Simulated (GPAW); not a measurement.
# MoN2 (C2/m) in GPAW: band structure with PBE

Aim: the band structure of MoN2 with PBE.

All numbers are computed with GPAW 26.7.0; they aren't measurements. Logs are shortened: lines on timing, memory, paths and dates and some standing lists are left out, and cuts for length are marked. The log counts tension as positive stress, the text compression.

### 1 Starting point

It takes space group C2/m (No. 12, monoclinic). The conventional cell has a = 10.729 Å, b = 3.738 Å, c = 4.185 Å, α = 90.00°, β = 112.27°, γ = 90.00°. Around Mo (site symmetry m) lie 4 N at 1.84 to 2.01 Å. Around N (site symmetry m) lie 2 Mo at 1.84 to 2.01 Å. N (site symmetry m) has 3 Mo at 1.97 to 2.16 Å as nearest neighbours.

The cell comes from a database or a generator and needn't be the stable form of this composition.

### 2 Band structure, PBE

The input, run.py:

```python
from ase import Atoms
from ase.dft.bandgap import bandgap
from ase.io import write
from ase.units import GPa
from gpaw import GPAW, PW

atoms = Atoms(['Mo', 'Mo', 'N', 'N', 'N', 'N'],
              cell=[[5.364707, -1.869004, 0.0],
                    [5.364707, 1.869004, 0.0],
                    [-1.585762, 0.0, 3.873205]],
              scaled_positions=[[0.616846, 0.616846, 0.307843],
                                [0.383154, 0.383154, 0.692157],
                                [0.584995, 0.584995, 0.844912],
                                [0.415005, 0.415005, 0.155088],
                                [0.833405, 0.833405, 0.55653],
                                [0.166595, 0.166595, 0.44347]],
              pbc=True)

calc = GPAW(mode=PW(800),
            xc='PBE',
            kpts={'size': (5, 5, 5), 'gamma': True},
            occupations={'name': 'fermi-dirac', 'width': 0.05},
            nbands=43,
            convergence={'density': 1e-05, 'energy': 1e-05},
            maxiter=150,
            txt='gpaw.txt')
atoms.calc = calc
energy = atoms.get_potential_energy()
forces = atoms.get_forces()
stress = atoms.get_stress()
calc.write('gs.gpw')
write('result.traj', atoms)
print(f'Energy: {energy:.6f} eV')
print('Forces (eV/A):')
print(forces.round(4))
print('Stress (GPa):', (stress / GPa).round(3))
print('Fermi level:', round(calc.get_fermi_level(), 4), 'eV')
print(f'Gap: {bandgap(calc)[0]:.4f} eV, direct: {bandgap(calc, direct=True)[0]:.4f} eV')

path = atoms.cell.bandpath('XGY,LGZ,NGM,RG', npoints=100, eps=1e-4)
bs_calc = calc.fixed_density(kpts=path, symmetry='off', nbands=62,
                             convergence={'bands': 'CBM+6.0', 'eigenstates': 1e-6}, txt='bands.txt')
bs = bs_calc.band_structure()
bs.write('bs.json')
print(f'Gap on the path: {bandgap(bs_calc)[0]:.4f} eV')
```

Potentials or basis: GPAW PAW data sets (gpaw-data 1.2.1), pw.

Command:

```console
> OMP_NUM_THREADS=1 python run.py
```

gpaw.txt:

```text
__  _  _
 | _ |_)|_||  |
 |__||  | ||/\| - 26.7.0

Input parameters:
  mode=PW(ecut=800.0),
  convergence={'density': 1e-05, 'energy': 1e-05},
  kpts=MonkhorstPack(size=(5, 5, 5), gamma=True),
  maxiter=150,
  nbands=43,
  occupations=Occupations(name='fermi-dirac', width=0.05),
  xc=XC(name='PBE')

Diagonalizing LCAO Hamiltonian
Converting LCAO to pw mode

                N
            Mo
       N                N
                   Mo
               N

Atoms  # Å, Bohr magnetons
|   | symbol |        x |         y |        z |    initial magnetic moments |
|---|--------|----------|-----------|----------|-----------------------------|
| 0 |     Mo | 6.130230 | -0.000000 | 1.192339 | ( 0.0000,  0.0000,  0.0000) |
| 1 |     Mo | 3.013422 |  0.000000 | 2.680866 | ( 0.0000,  0.0000,  0.0000) |
| 2 |      N | 4.936824 |  0.000000 | 3.272517 | ( 0.0000,  0.0000,  0.0000) |
| 3 |      N | 4.206828 |  0.000000 | 0.600688 | ( 0.0000,  0.0000,  0.0000) |
| 4 |      N | 8.059423 |  0.000000 | 2.155555 | ( 0.0000,  0.0000,  0.0000) |
| 5 |      N | 1.084229 |  0.000000 | 1.717650 | ( 0.0000,  0.0000,  0.0000) |

Unit cell  # Å
| periodic |         x |         y |        z |  lengths |     angles |
|----------|-----------|-----------|----------|----------|------------|
|      yes |  5.364707 | -1.869004 | 0.000000 | 5.680956 | 110.965167 |
|      yes |  5.364707 |  1.869004 | 0.000000 | 5.680956 | 110.965167 |
|      yes | -1.585762 |  0.000000 | 3.873205 | 4.185255 |  38.415532 |

Number of symmetries: 4
Symmetry operations  # r_c * U_cc + t_c -> r_c
|   | kind |            matrix            |
|---|------|------------------------------|
| 0 |  E   |  1, 0, 0,  0, 1, 0,  0, 0, 1 |
| 1 |  σ   |  0, 1, 0,  1, 0, 0,  0, 0, 1 |
| 2 |  C2  |  0,-1, 0, -1, 0, 0,  0, 0,-1 |
| 3 |  i   | -1, 0, 0,  0,-1, 0,  0, 0,-1 |

BZ-sampling:
  Number of BZ points: 125
  Number of IBZ points: 39

  Monkhorst-Pack size: [5, 5, 5]
  Monkhorst-Pack shift: [0, 0, 0]

K-points  # in reciprocal-cell coordinates
|     |                                coordinates |     weight |
|-----|--------------------------------------------|------------|
|   0 | (  0.00000000,   0.00000000,   0.00000000) | 0.00800000 |
|   1 | (  0.00000000,   0.00000000,   0.20000000) | 0.01600000 |
|   2 | (  0.00000000,   0.00000000,   0.40000000) | 0.01600000 |
|   3 | (  0.20000000,  -0.20000000,   0.00000000) | 0.01600000 |
|   4 | (  0.20000000,  -0.20000000,   0.20000000) | 0.03200000 |
|   5 | (  0.20000000,  -0.20000000,   0.40000000) | 0.03200000 |
|   6 | (  0.20000000,   0.00000000,  -0.40000000) | 0.03200000 |
|   7 | (  0.20000000,   0.00000000,  -0.20000000) | 0.03200000 |
|   8 | (  0.20000000,   0.00000000,   0.00000000) | 0.03200000 |
|   9 | (  0.20000000,   0.00000000,   0.20000000) | 0.03200000 |
| ... |                                            |            |
|  38 | (  0.40000000,   0.40000000,   0.40000000) | 0.01600000 |

Plane wave coefficients: 4018
Cutoff: 800.0 eV

Spin-components: 1 (collinear spins)
Bands:           43
Projectors:      32
Spin-degeneracy: 2
Datatype:        complex128

Parallelization:
  kpt:    1
  domain: 1
  band:   1

Density:
  Valence electrons: 48.0
  Components: 1
  Grid points: [40 40 28]
  Charge: 0.0  # |e|

Potential:
  Grid points: [40 40 28]

species:
  Mo:
    name:    Molybdenum
    Z:       42.0
    valence: 14
    core:    28
    charge:  0.0  # [|e|]
    compensation charges:
      type: gauss
      rc: 0.38  # [Å]
      lmax: 2
    cutoffs:
      filter: 2.16  # [Å]
      core: 1.42  # [Å]
    projectors
    | kind |    occ | energy [eV] | rcut [Å] |
    |------|--------|-------------|----------|
    |   4s |  2.000 |     -64.307 |    1.238 |
    |   5s |  1.000 |      -4.084 |    1.238 |
    |   4p |  6.000 |     -38.491 |    1.296 |
    |   5p |  0.000 |      -1.044 |    1.296 |
    |   4d |  5.000 |      -3.754 |    1.296 |
    |    d |        |      23.458 |    1.296 |

    Using partial waves for Mo as LCAO basis

  N:
    name:    Nitrogen
    Z:       7.0
    valence: 5
    core:    2
    charge:  0.0  # [|e|]
    compensation charges:
      type: gauss
      rc: 0.18  # [Å]
      lmax: 2
    cutoffs:
      filter: 1.11  # [Å]
      core: 0.96  # [Å]
    projectors
    | kind |    occ | energy [eV] | rcut [Å] |
    |------|--------|-------------|----------|
    |   2s |  2.000 |     -18.583 |    0.603 |
    |   2p |  3.000 |      -7.089 |    0.529 |
    |    s |        |       8.629 |    0.603 |
    |    p |        |      20.123 |    0.529 |
    |    d |        |       0.000 |    0.577 |

    Using partial waves for N as LCAO basis

Reference energy: -226195.031280  # eV

eigensolver:
  PPCG
  Converge bands: occupied
  niter=2

density mixing:
  MSR1-Mixer
  Pratt-step length: 0.05
  Maximum mixing coefficient: 0.75
  Old densities: 10
  SVD Regularization: 0.005
  Good broyden scale: 1.0
  Trust region scale: 1.0
  Backstep threshold: 4.0
  History deletion threshold: 6.0
  Fourier metric: weight=20.0, sigma=0.015

occupation numbers:
  Fermi-Dirac:
    width: 0.0500  # eV

poisson solver:
  ecut: 6400.0  # eV

xc functional:
  name: PBE with 2 nearest neighbor stencil

convergence criteria:
- Maximum integral of absolute [dens]ity change: 1e-05 electrons / valence electron
- Maximum [total energy] change in last 3 cyles: 1e-05 eV / valence electron
- Maximum integral of absolute [eigenst]ate change: 4e-08 eV^2 / valence electron
maximum number of iterations: 150

SCF iterations
|iter     | |      energy | eigst |  dens |
|---------|-|-------------|-------|-------|
|iter:   1| |  -72.241340 | +0.36 |       |
|iter:   2| |  -66.257618 | -1.20 | -0.62 |
|iter:   3| |  -57.312980 | -0.22 | -0.70 |
|iter:   4| |  -55.846329 | -1.24 | -1.04 |
|iter:   5| |  -55.704122 | -2.06 | -1.42 |
|iter:   6| |  -55.688607 | -2.57 | -1.81 |
|iter:   7| |  -55.665100 | -3.29 | -2.04 |
|iter:   8| |  -55.664867 | -4.65 | -2.71 |
|iter:   9| |  -55.664994c| -5.21 | -3.00 |
|iter:  10| |  -55.664969c| -6.28 | -3.49 |
|iter:  11| |  -55.664963c| -7.19 | -4.16 |
|iter:  12| |  -55.664964c| -7.95c| -4.63 |
|iter:  13| |  -55.664965c| -8.50c| -5.18c|

Converged in 13 steps
Energy contributions relative to reference atoms: (reference = -226195.031280)

Energy contributions:
  Kinetic:          -9.929599
  Coulomb:          -9.574019
  Zero:             -0.346938
  External:          0.000000
  Xc:              -35.806138
  Entropy:          -0.016541
  Spinorbit:         0.000000
  ----------------------------
  Free energy:     -55.673236
  Extrapolated:    -55.664965

dipole moment: (0.000005, 0.000000, 0.000002)  # |e|*Ang

Fermi level: 6.465
Eigenvalues  # (at kpt = [0.000, 0.000, 0.000])
| band index |      eig [eV] | occ [0-2] |
|------------|---------------|-----------|
|          0 |       -55.514 |     2.000 |
|        ... |               |           |
|         16 |         2.978 |     2.000 |
|         17 |         3.270 |     2.000 |
|         18 |         3.947 |     2.000 |
|         19 |         4.460 |     2.000 |
|         20 |         4.890 |     2.000 |
|         21 |         4.983 |     2.000 |
[... 8 lines left out ...]
|         30 |        10.765 |     0.000 |
|         31 |        11.445 |     0.000 |
|        ... |               |           |
|         42 |        22.617 |     0.000 |

No gap
No difference between direct/indirect transitions

Forces  # eV/Ang
|        x |       y |        z |
|----------|---------|----------|
|  0.15446 | 0.00000 | -0.21722 |  # Mo   0
| -0.15446 | 0.00000 |  0.21722 |  # Mo   1
| -0.29326 | 0.00000 |  0.33245 |  # N    2
|  0.29326 | 0.00000 | -0.33245 |  # N    3
| -0.10685 | 0.00000 |  0.24787 |  # N    4
|  0.10685 | 0.00000 | -0.24787 |  # N    5

Stress tensor  # eV/Ang^3
|         x |        y |         z |
|-----------|----------|-----------|
|  0.027088 | 0.000000 | -0.000687 |
|  0.000000 | 0.030914 |  0.000000 |
| -0.000687 | 0.000000 |  0.036304 |

# Writing to gs.gpw (mode='')
```

Run time: 8.9 min. Hardware: 1 thread of Arm Neoverse V2, shared host; peak memory 0.92 GiB.

Results:

```yaml
Free_energy: -55.6732 eV
Pressure: -5.0 GPa
Largest_force: 0.443 eV/Å
Band_gap_along_the_path: none (metal or under the smearing width)
```

Forces in eV/Å, atoms in the order of the input:
```
Mo   0.154  0.000 -0.217
Mo  -0.154  0.000  0.217
N   -0.293  0.000  0.332
N    0.293  0.000 -0.332
N   -0.107  0.000  0.248
N    0.107  0.000 -0.248
```

Levels at the corners of the path, in eV from the Fermi level:
```csv
point,band 20,band 21,band 22,band 23,band 24,band 25,band 26,band 27,band 28,band 29
X,-3.08,-2.08,-1.37,-1.03,-0.98,1.17,1.39,1.81,2.08,3.64
Γ,-2.00,-1.57,-1.48,-0.65,-0.63,0.09,1.62,1.88,2.46,3.92
Y,-2.21,-1.88,-1.67,-0.71,-0.25,0.66,0.87,2.78,2.86,3.92
L,-3.50,-3.13,-2.35,-0.53,0.08,1.18,1.64,1.70,3.00,3.68
Γ,-2.00,-1.57,-1.48,-0.65,-0.63,0.09,1.62,1.88,2.46,3.92
Z,-3.01,-1.28,-0.93,-0.90,-0.34,0.20,1.29,2.60,2.99,4.14
N,-3.50,-3.13,-2.35,-0.53,0.08,1.18,1.64,1.70,3.00,3.68
Γ,-2.00,-1.57,-1.48,-0.65,-0.63,0.09,1.62,1.88,2.46,3.92
M,-2.23,-1.83,-1.26,-1.05,-0.47,-0.32,1.64,2.14,2.42,3.89
R,-3.08,-2.08,-1.37,-1.03,-0.98,1.17,1.39,1.81,2.08,3.64
Γ,-2.00,-1.57,-1.48,-0.65,-0.63,0.09,1.62,1.88,2.46,3.92
```

Caveat: the program warned that so skewed a cell can give wrong results.
